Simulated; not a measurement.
The system is LaNiC2.

```
La Ni C
1.0
     3.99680    0.00000    0.00000
     0.00000    2.26940    3.05973
     0.00000   -2.26940    3.05973
La Ni C
1 1 2
Direct
  0.00000 0.00054 0.00054
  0.50000 0.61158 0.61158
  0.50000 0.15180 0.45108
  0.50000 0.45108 0.15180
```

The cell is a database's computed one.

Base run:

```yaml
Program: an electronic-structure code
Functional: r2SCAN
Potentials_or_basis: built-in PAW
Cutoff: "500 eV (not typed: the program's choice for these potentials)"
k_mesh: 7 × 7 × 7
Occupations: fermi-dirac, width 0.05 eV
Spin: collinear spin, ferromagnetic start
Starting_moments: "[0.0, 1.0, 0.0, 0.0] μB"
Hubbard_terms: La f U = 6 eV, Ni d U = 5.3 eV
```

Its results: band gap on the k mesh none (metal or under the smearing width); pressure 3.1 GPa; net moment 0.00 μB per cell; largest force 0.562 eV/Å.

Problem. The run is repeated on the same cell with these changes: functional from r2SCAN to PBEsol; cutoff from 500 eV (not typed: the program's choice for these potentials) to 420 eV (not typed: the program's choice for these potentials); hubbard terms from La f U = 6 eV, Ni d U = 5.3 eV to La f U = 8 eV, Ni d U = 1 eV. What comes out?

Solution. Band gap on the k mesh none (metal or under the smearing width); pressure -1.2 GPa; net moment 0.00 μB per cell; largest force 0.075 eV/Å.

Several settings changed at once, so the effect can't be laid on one alone.

Caveats: the magnetic or orbital state may not be the lowest; spin-orbit coupling is left out, which moves the levels of the heavy elements; the PAW data sets come from PBE, with cores solved anew for the run's functional, which leaves a small shift of forces and pressure; the U is typed as a test and isn't derived for this compound; the starting moments weren't kept.

Wall time of the runs with 4 atoms in the input: PBEsol+U band structure, 39 s; r2SCAN+U band structure, 2.8 min. They ran on 2 threads of Arm Neoverse V2. Launch command: `dft run input.yaml --threads 2 --pin off --max-ram 5120MiB --backend cpu --events-out ev --progress --plain --runs-dir out`. This isn't a like-for-like benchmark. The hosts were shared, and the program was a development build.
